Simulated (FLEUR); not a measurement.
# PtS (P4_2/mmc) in FLEUR: single point with PBEsol

Aim: the single point of PtS with PBEsol.

Everything below comes from runs of FLEUR MaX-R8.1 (later development tree). Logs are shortened: lines on timing, memory, paths and dates and some standing lists are left out, and cuts for length are marked.

## (1) The structure

Symmetry: P4_2/mmc, No. 131, tetragonal system. The conventional cell has a = 3.494 Å, b = 3.494 Å, c = 6.116 Å, α = 90.00°, β = 90.00°, γ = 90.00°. Around Pt (site symmetry mmm) lie 4 S at 2.32 Å. S (site symmetry -4m2) is surrounded by 4 Pt at 2.32 Å.

The cell comes from a database or a generator and needn't be the stable form of this composition.

## (2) Single point, PBEsol

inp.xml

```xml
<?xml version="1.0" encoding="UTF-8" standalone="no"?>
<fleurInput fleurInputVersion="0.39">
   <comment>
      PtS                                                                                                 
   </comment>
   <calculationSetup>
      <cutoffs Kmax="6.12" Gmax="19.0" GmaxXC="19.0" numbands="0"/>
      <scfLoop itmax="60" minDistance="0.00001" maxIterBroyd="15" imix="Anderson" alpha="0.05" precondParam="0.0" spinf="2.0" sdNocoIR="T"/>
      <coreElectrons ctail="T" frcor="F" kcrel="0" coretail_lmax="0"/>
      <xcFunctional name="PBEs" relativisticCorrections="F"/>
      <magnetism jspins="1"/>
      <soc l_soc="F" theta="0.0" phi="0.0" spav="F"/>
      <expertModes spex="0" secvar="F"/>
      <geometryOptimization l_f="T" forcealpha="1.0" forcemix="BFGS" epsdisp="0.0005" epsforce="0.0002"/>
      <ldaU l_linMix="F" mixParam="0.05" spinf="1.0"/>
   </calculationSetup>
   <cell>
      <bzIntegration valenceElectrons="48.0" mode="hist" fermiSmearingEnergy="0.00183747">
         <kPointListSelection listName="default-1"/>
         <!-- k-points included here -->
         <xi:include xmlns:xi="http://www.w3.org/2001/XInclude" href="kpts.xml"> </xi:include>
      </bzIntegration>
      <!-- symmetry operations included here -->
      <xi:include xmlns:xi="http://www.w3.org/2001/XInclude" href="sym.xml"> </xi:include>
      <bulkLattice scale="1.0">
         <bravaisMatrix>
            <row-1>    6.6035756225959110     0.0000000000000000     0.0000000000000000</row-1>
            <row-2>    0.0000000000000000     6.6035756225959110     0.0000000000000000</row-2>
            <row-3>    0.0000000000000000     0.0000000000000000    11.5581203496643568</row-3>
         </bravaisMatrix>
      </bulkLattice>
   </cell>
[... 15 lines left out ...]
         <lo type="SCLO" l="2" n="5" eDeriv="2"/>
         <lo type="SCLO" l="3" n="5" eDeriv="2"/>
      </species>
      <species name="Sulfur (S)" element="S" atomicNumber="16">
         <mtSphere radius="1.6" gridPoints="547" logIncrement="0.021"/>
         <atomicCutoffs lmax="8" lnonsphr="8"/>
         <electronConfig flipSpins="F">
            <coreConfig>(1s1/2) (2s1/2) (2p1/2) (2p3/2)</coreConfig>
            <valenceConfig>(3s1/2) (3p1/2) (3p3/2)</valenceConfig>
            <stateOccupation state="(3p1/2)" spinUp="0.666667" spinDown="0.666667"/>
            <stateOccupation state="(3p3/2)" spinUp="1.333333" spinDown="1.333333"/>
         </electronConfig>
         <energyParameters s="3" p="3" d="3" f="4"/>
         <lo type="SCLO" l="0" n="3" eDeriv="2"/>
         <lo type="SCLO" l="1" n="3" eDeriv="2"/>
         <lo type="SCLO" l="2" n="3" eDeriv="2"/>
         <lo type="SCLO" l="3" n="4" eDeriv="2"/>
      </species>
   </atomSpecies>
   <atomGroups>
      <atomGroup species="Platinum (Pt)">
         <relPos label="                   1">.0000000000 1.000/2.000 .0000000000</relPos>
         <relPos label="                   2">1.000/2.000 .0000000000 1.000/2.000</relPos>
         <force calculate="T" relaxXYZ="TTT"/>
      </atomGroup>
      <atomGroup species="Sulfur (S)">
         <relPos label="                   3">.0000000000 .0000000000 1.000/4.000</relPos>
         <relPos label="                   4">.0000000000 .0000000000 -1.000/4.000</relPos>
         <force calculate="T" relaxXYZ="TTT"/>
      </atomGroup>
   </atomGroups>
   <output dos="F" band="F" slice="F">
      <checks vchk="F" cdinf="F"/>
      <bandDOS minEnergy="-.5*Htr" maxEnergy="0.5*Htr" sigma="0.015" storeEVData="T"/>
      <vacuumDOS vacdos="F" integ="F" star="F" nstars="0" locx1="0.0" locy1="0.0" locx2="0.0" locy2="0.0" nstm="0" tworkf="0.0"/>
      <unfoldingBand unfoldBand="F" supercellX="1" supercellY="1" supercellZ="1"/>
      <plotting iplot="0" polar="F">
         <plot TwoD="T" vec1="  1.0  0.0  0.0" vec2="  0.0  1.0  0.0" vec3="  0.0  0.0  1.0" zero="  0.0  0.0  0.0" file="plot"/>
      </plotting>
      <chargeDensitySlicing numkpt="0" minEigenval="0.0" maxEigenval="0.0" nnne="0" pallst="F"/>
      <specialOutput eonly="F"/>
      <moessbauerParams electricFieldGradient="T" isomerShift="T" coreHyperfine="T" valenceHyperfine="T"/>
      <magneticCircularDichroism mcd="F" energyLo="-10.0" energyUp="0.0"/>
   </output>
  <!-- We include the file relax.xml here to enable relaxations (see documentation) -->
  <xi:include xmlns:xi="http://www.w3.org/2001/XInclude" href="relax.xml"> <xi:fallback/> </xi:include>
</fleurInput>
```

crystal.txt

```
PtS
&input cartesian=F /
3.4944617300  0.0000000000  0.0000000000
0.0000000000  3.4944617300  0.0000000000
0.0000000000  0.0000000000  6.1162938900
1.8897261246
1.0 1.0 1.0

4
78 0.0000000000  0.5000000000  0.0000000000
78 0.5000000000  0.0000000000  0.5000000000
16 0.0000000000  0.0000000000  0.2500000000
16 0.0000000000  0.0000000000  0.7500000000

&kpt div1=8 div2=8 div3=5 gamma=T /
```

Potentials or basis: all-electron, FLAPW.

Launch:

```sh
inpgen -f crystal.txt -profile fastHighL
# inp.xml edited to the form shown
mpirun -n 4 fleur_MPI -pe_per_kpt 1
```

Output:

```text
Welcome to FLEUR        (www.flapw.de)
      MaX-Release 8.1          (www.max-centre.eu)

 ========== k-point set info ==========
 Selected k-point list: default-1
 k-point list type: mesh
 8 x 8 x 5
 Number of k points: 45

 ------------Calculation Setup---------------------------
 Number of MPI-tasks      :            4
 Number of PE/node        :            4
 Number of OMP-threads    :            1
 Using exactly            1  PE per kpt
 k-points in parallel     :            4
 pe's per k-point         :            1
 No of k-point loops      :           11
 Info/Warning             : your k-point parallelism is not fully load-balanced
 Using exactly            1  PE per kpt
 Using exactly            1  PE per kpt
 Using exactly            1  PE per kpt
 Eigenvalue solver        :       lapack
 Number of basis functions:         2123
 Approximate size of matrices (H+S) per k-point:         0.067 GB
 --------------------------------------------------------
 Iteration:     1   Distance:      15.70397492 me/bohr^3
 Iteration:     2   Distance:      13.87676117 me/bohr^3
 Iteration:     3   Distance:       7.42556022 me/bohr^3
 Iteration:     4   Distance:       2.38139577 me/bohr^3
 Iteration:     5   Distance:       1.39036366 me/bohr^3
 Iteration:     6   Distance:       0.21652312 me/bohr^3
 Iteration:     7   Distance:       0.17078674 me/bohr^3
 Iteration:     8   Distance:       0.04401284 me/bohr^3
 Iteration:     9   Distance:       0.00860023 me/bohr^3
 Iteration:    10   Distance:       0.00607327 me/bohr^3
 Iteration:    11   Distance:       0.00103723 me/bohr^3
 Iteration:    12   Distance:       0.00096975 me/bohr^3
 Iteration:    13   Distance:       0.00016808 me/bohr^3
 Iteration:    14   Distance:       0.00002934 me/bohr^3
 Iteration:    15   Distance:       0.00001864 me/bohr^3
 Iteration:    16   Distance:       0.00001589 me/bohr^3
 Iteration:    17   Distance:       0.00000712 me/bohr^3

 ********************************************************************
 Run finished successfully
 Stop message:
   Structural relaxation: Done
 ********************************************************************
```

Run time: 5.2 min. Hardware: 4 MPI ranks of AMD EPYC 9R45 (Zen 5), shared host.

What came out:

```yaml
Free_energy: -1025335.1679 eV
Band_gap_on_the_k_mesh: 0.42 eV, direct
Valence_electrons_inside_the_program's_atomic_spheres: Pt 15.43; S 2.44 (radii Pt 2.2, S 1.6 bohr)
```

Core levels (eV from the Fermi level):
```csv
atom,levels
1 Pt,"1s1/2 -78284.6, 2s1/2 -13739.8, 2p1/2 -13168.0, 2p3/2 -11439.7, 3s1/2 -3224.6, 3p1/2 -2968.2, 3p3/2 -2588.4, 4s1/2 -690.2, 3d3/2 -2161.8, 3d5/2 -2079.9, 4p1/2 -581.6, 4p3/2 -491.0, 4d3/2 -313.1, 4d5/2 -296.2, 4f5/2 -68.9, 4f7/2 -65.5"
2 Pt,"1s1/2 -78284.6, 2s1/2 -13739.8, 2p1/2 -13168.0, 2p3/2 -11439.7, 3s1/2 -3224.6, 3p1/2 -2968.2, 3p3/2 -2588.4, 4s1/2 -690.2, 3d3/2 -2161.8, 3d5/2 -2079.9, 4p1/2 -581.6, 4p3/2 -491.0, 4d3/2 -313.1, 4d5/2 -296.2, 4f5/2 -68.9, 4f7/2 -65.5"
3 S,"1s1/2 -2396.8, 2s1/2 -206.4, 2p1/2 -152.4, 2p3/2 -151.1"
4 S,"1s1/2 -2396.8, 2s1/2 -206.4, 2p1/2 -152.4, 2p3/2 -151.1"
```

Caveat: core charge leaks out of the spheres, which shifts energies; spin-orbit coupling is left out, which moves the levels of the heavy elements; an odd mesh through Γ misses points on the zone boundary, where band edges often lie.
